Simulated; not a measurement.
## Defects on Zn sites of ZnS

Host: ZnS (zinc blende type, F-43m), a cell from the COD. Each run holds one defect in a supercell and relaxes the ions at the host's lattice; DFT with the program (plane waves and PAW, scalar-relativistic, PBE). Charged cells have a uniform background.

Question: How do the neighbours respond to each defect?

Answer: 

| defect | cell charge | atoms in the cell | neighbours in the host (Å) | after relaxing (Å) | change (%) | gap on the mesh (eV) |
| --- | --- | --- | --- | --- | --- | --- |
| Na for Zn | -1 | 54 | 4 S at 2.34 | 2.53 | +7.8 | 2.0 |
| Mg for Zn | 0 | 54 | 4 S at 2.34 | 2.41 | +3.0 | 2.1 |
| Al for Zn | +1 | 54 | 4 S at 2.34 | 2.29 | -2.3 | 2.1 |
| Ga for Zn | +1 | 54 | 4 S at 2.34 | 2.32 | -1.1 | 1.9 |
| Cd for Zn | 0 | 54 | 4 S at 2.34 | 2.49 | +6.3 | 2.1 |
| In for Zn | +1 | 54 | 4 S at 2.34 | 2.47 | +5.3 | 1.9 |

The neighbours move outwards for Na for Zn (-1), Mg for Zn, Cd for Zn and In for Zn (+1). They move inwards for Al for Zn (+1) and Ga for Zn (+1). The widest shell is that of Na for Zn (-1) (+7.8 %), the tightest that of Al for Zn (+1) (-2.3 %). Over the substituted atoms the rank correlation of the mean distance with the covalent radius of the new atom is 1.00; the charge of the cells differs too.

The perfect cells hold 54 atoms, so the defects feel their images. The atoms started on their sites, so minima off the site may be missed. Runs in which the defect rebuilt its surroundings (a neighbour moved by more than 0.75 Å, or the shell split) are left out, so the table shows the tamer cases.

Run times: 6 timed runs behind this (inputs of 54 atoms) needed 51 s to 2.6 min of wall time each (median 1.8 min), on 4 threads of various AMD EPYC and Intel Xeon processors. Launch command: `dft run input.yaml --threads 4 --pin off --max-ram 8192MiB --backend cpu --events-out ev --progress --plain --runs-dir out`. The machines were shared, and the program was a development build.
